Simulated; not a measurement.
A crystal relaxed with r2SCAN has space group P4/mnc (No. 128) and a = 7.658 Å, c = 11.941 Å.

```
atom  site       x       y       z
   K    4d  0.5000  0.0000  0.7500
  Xx    2a  0.5000  0.5000  0.5000
   I    8h  0.7046  0.1931  0.0000
   I    4e  0.0000  0.0000  0.2258
```

With r2SCAN the valence top lies at Γ and the conduction bottom at M, 1.07 eV higher; the smallest vertical gap, at Γ, is 1.09 eV. A second conduction valley, at Γ, lies only 24 meV higher, so their order isn't settled. With HSE06 the valence top lies at Γ and the conduction bottom at M, 1.56 eV higher; the smallest vertical gap, at Γ, is 1.59 eV. A second conduction valley, at Γ, lies only 30 meV higher, so their order isn't settled. Meshes: r2SCAN 4×4×2, HSE06 2×2×2. r2SCAN's ε∞ is 5.9 along x and y, 4.8 along z.

Q: Which element is Xx?
A. Pt
B. Pd
C. Ni

A: A. Xx is Pt: K₂PtI₆ (P4/mnc) from a database structure. K has 8 I at 3.68–3.84 Å; Pt has 6 I at 2.70 Å; I has 1 Pt at 2.70 Å and 2 K at 3.68 Å; I has 1 Pt at 2.70 Å and 4 K at 3.84 Å.

Calculated for a static, non-magnetic cell.

No spin-orbit coupling is included; it can move band edges with weight on the heavy atoms by tenths of an eV.

The meshes of the hybrids are coarse, so their gaps aren't converged to the digits shown.

For a response run the program warns that the ground state's bands aren't all converged, so ε∞ carries an extra error.

Time and hardware: 7 timed runs behind this (inputs of 18 atoms) took 11 s to 5.5 min of wall time each (median 19 s), on one NVIDIA H100 GPU, with 2 threads of AMD EPYC 7R13 (Zen 3). Of these: r2SCAN single point, 13 s; r2SCAN relaxation, 19 s; HSE06 single point, 2 min. This isn't a like-for-like benchmark. The hosts were shared with other jobs. The program was a development build.
